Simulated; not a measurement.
AgO:

```xyz
8
Lattice="5.8517 0.0000 0.0000 0.0000 3.4674 0.0000 -1.6639 0.0000 5.2253" Properties=species:S:1:pos:R:3 pbc="T T T"
Ag    2.9259    1.7337    0.0000
Ag    2.0939    0.0000    2.6126
Ag   -0.8319    1.7337    2.6126
Ag    0.0000    0.0000    0.0000
O     0.5298    0.5305    3.7554
O     2.8260    2.2642    4.0825
O     3.6580    2.9369    1.4699
O     1.3618    1.2032    1.1428
```

| Quantity | Value |
| --- | --- |
| Program | unnamed code |
| Task | relaxation of cell and atoms |
| Functional | PBEsol |
| Potentials or basis | built-in PAW |
| Cutoff | 420 eV (not typed: the program's choice for these potentials) |
| k mesh | 5 × 8 × 5 |
| Occupations | fermi-dirac, width 0.05 eV |
| Spin | no spin polarisation |
| Hubbard terms | Ag d U = 2 eV |

At the start: volume 13.25 Å³/atom.

**Question.** Where does the relaxation end?

**Answer.** It ends after 10 steps and the volume is 13.34 Å³/atom (+0.7 %); space group P2_1/c (No. 14, to 0.05 Å).

The path:
| step | energy change (eV) | largest force (eV/Å) | volume (Å³) |
| --- | --- | --- | --- |
| 1 | 0.0000 | 0.3083 | 106.02 |
| 2 | -0.0117 | 0.1636 | 106.58 |
| 3 | -0.0179 | 0.0250 | 106.25 |
| 4 | -0.0175 | 0.0076 | 106.56 |
| 5 | -0.0175 | 0.0051 | 106.61 |
| 6 | -0.0204 | 0.0051 | 106.61 |
| 7 | -0.0203 | 0.0018 | 106.72 |
| 8 | -0.0207 | 0.0019 | 106.72 |
| 9 | -0.0206 | 0.0004 | 106.76 |
| 10 | -0.0208 | 0.0004 | 106.76 |

Final structure:
```
Ag O
1.0
     5.75889    0.00000   -0.00683
     0.00000    3.53710    0.00000
    -1.64359    0.00000    5.24292
Ag O
4 4
Direct
  0.50000 0.50000 0.00000
  0.50000 0.00000 0.50000
  0.00000 0.50000 0.50000
  0.00000 0.00000 0.00000
  0.29186 0.16032 0.72225
  0.70814 0.66032 0.77775
  0.70814 0.83968 0.27775
  0.29186 0.33968 0.22225
```

Caveat: the plane-wave basis is chosen anew once the cell has moved, so the energies of steps on either side of that aren't comparable; the pressure holds a Pulay correction of +0.5 GPa for the finite cutoff; the PAW data sets come from PBE, with cores solved anew for the run's functional, which leaves a small shift of forces and pressure.

Run time: the PBEsol+U cell relaxation behind this (8 atoms in its input) took 81 s on 4 threads of Arm Neoverse V1, with a peak memory of 0.83 GiB. Command: `dft run input.yaml --threads 4 --pin off --max-ram 11264MiB --backend cpu --events-out ev --progress --plain --runs-dir out`. The host was shared, so the time is rough. The program was a development build.
